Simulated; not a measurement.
# B2Ru: further runs on the relaxed cell

An exercise on one series of results from a longer session: the logs are not shown, and one member is left open.

Computed with an electronic-structure code (DFT PBE, scalar-relativistic, plane waves, PAW, unless a step's input says otherwise).

1 further run of the same task is left out (set aside as unsound or not needed).

## Starting point

It takes space group Pmmn (No. 59, orthorhombic). Conventional cell: a = 2.877 Å, b = 4.652 Å, c = 4.051 Å, α = 90.00°, β = 90.00°, γ = 90.00°. B (site symmetry m) is surrounded by 3 B at 1.82 to 1.88 Å and 4 Ru at 2.16 to 2.28 Å. Ru (site symmetry mm2) is surrounded by 8 B at 2.16 to 2.28 Å.

Structure file:

```
B Ru
1.0
     2.87699    0.00000    0.00000
     0.00000    4.65210    0.00000
     0.00000    0.00000    4.05118
B Ru
4 2
Direct
  0.00000 0.80422 0.36365
  0.00000 0.19578 0.36365
  0.50000 0.30422 0.63635
  0.50000 0.69578 0.63635
  0.00000 0.00000 0.84811
  0.50000 0.50000 0.15189
```

This cell was relaxed beforehand with the same method: volume 9.04 Å³/atom, gap on the mesh none (metal).

Set-up of the first run:

File input.yaml:

```yaml
crystal:
  lattice:
    - [2.8769939802, 0.0, 0.0]
    - [0.0, 4.6521006629, 0.0]
    - [0.0, 0.0, 4.0511848028]
  atoms:
    - { symbol: B, position: [0.0, 0.8042222054, 0.3636545392] }
    - { symbol: B, position: [0.0, 0.1957777946, 0.3636545392] }
    - { symbol: B, position: [0.5, 0.3042222054, 0.6363454608] }
    - { symbol: B, position: [0.5, 0.6957777946, 0.6363454608] }
    - { symbol: Ru, position: [0.0, 0.0, 0.8481050299] }
    - { symbol: Ru, position: [0.5, 0.5, 0.1518949701] }
basis:
  ecutwfc: 420
kpoints:
  mp_grid: { grid: [12, 8, 10] }
hamiltonian:
  xc: pbesol
scf:
  occupations: { method: gaussian, width: 0.1 }
output:
  forces: true
  stress: true
  eigenvalues: true
relax:
  adjacent_minimum: "off"
  f_tol: 0.005
  max_steps: 50
  cell: { stress_tol: 0.05 }
```

Started as:

```
$ dft run input.yaml --threads 2 --pin off --max-ram 5120MiB --backend cpu --events-out ev --progress --plain --runs-dir out
```

Among the steps run: Relaxing with PBEsol; The cell under PBE+D3(BJ); The cell under LDA; The cell under r2SCAN.

One of the session's tables, all rows but one given; the rest of the session is left out.

| functional | a (Å) | b (Å) | c (Å) | volume (Å³/atom) |
| --- | --- | --- | --- | --- |
| PBE | 2.877 | 4.652 | 4.051 | 9.04 |
| PBEsol | 2.852 | 4.623 | 4.023 | 8.84 |
| PBE+D3(BJ) | 2.850 | 4.619 | 4.027 | 8.84 |
| LDA | ? | ? | ? | ? |
| r2SCAN | 2.870 | 4.640 | 4.038 | 8.96 |

**Question.** Estimate the row for LDA.

The run gave: a (Å): 2.833; b (Å): 4.595; c (Å): 3.999; volume (Å³/atom): 8.68. In the column «a (Å)» it is the lowest.

The volumes rise in the order LDA, PBE+D3(BJ), PBEsol, r2SCAN, PBE, over 4.1 %. r2SCAN comes nearest to the reported cell (-0.1 %), which holds thermal expansion that these runs lack.

Wall times with 6 atoms in the input, where recorded: PBE+D3(BJ) cell relaxation, 50 s; PBEsol cell relaxation, 51 s; PBE cell relaxation, 55 s; LDA cell relaxation, 71 s; r2SCAN cell relaxation, 80 s. They ran on 2 threads of Intel Xeon Platinum 8259CL (Skylake/Cascade Lake). This isn't a like-for-like benchmark. The hosts were shared, and the program was a development build.
